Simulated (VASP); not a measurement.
Write the native input for VASP 6.6.1 that does the following.

```
Task                   : single point
Functional             : PBEsol
Potentials or basis    : VASP PAW PBE potentials, release 64 (B, N)
Cutoff                 : 520 eV
k mesh                 : 12 × 12 × 4
Occupations            : gaussian, width 0.05 eV
Spin                   : no spin polarisation
Dipole correction      : no
Further INCAR settings : ALGO = Normal; EDIFF = 1e-06; NBANDS = 16
```

The structure of BN lies in POSCAR:

```
BN
1.0
    2.3566824927      0.0000000000      0.0000000000
   -1.1783412464      2.0409469073      0.0000000000
    0.0000000000      0.0000000000      7.9262663035
B N
2 2
Direct
    0.3333333333      0.6666666667      0.2500000000
    0.6666666667      0.3333333333      0.7500000000
    0.3333333333      0.6666666667      0.7500000000
    0.6666666667      0.3333333333      0.2500000000
```

One way to write it, as run:

INCAR

```
SYSTEM = BN
PREC = Accurate ; ENCUT = 520
EDIFF = 1E-6 ; ISMEAR = 0
SIGMA = 0.05 ; LREAL = .False.
LASPH = .True. ; NELM = 100
ALGO = Normal ; ISIF = 2
LWAVE = .False. ; LCHARG = .True.
GGA = PS ; LELF = .True.
LVHAR = .True. ; NBANDS = 16
```

KPOINTS

```
regular mesh
0
Gamma
  12 12 4
  0 0 0
```

Potentials or basis: VASP PAW PBE potentials, release 64 (B, N).

Command:

```sh
$ cat potpaw_PBE.64/B/POTCAR potpaw_PBE.64/N/POTCAR > POTCAR
$ mpirun -np 1 vasp_std > vasp.out
```

It gave:

```json
{
 "Pressure": "47.9 GPa",
 "Band gap on the k mesh": "4.20 eV, indirect (least direct gap 5.07 eV)"
}
```

Caveat: the pressure on the cell as given is tens of GPa; the PAW data sets were made with another functional, which shifts forces and pressure a little; this functional lacks dispersion, which binds the layers, so the pressure and a relaxed spacing across them are unreliable.

It took 26 s on 1 thread of Intel(R) Xeon(R) Platinum 8488C (Sapphire Rapids), on a shared host, peak memory 0.16 GiB.
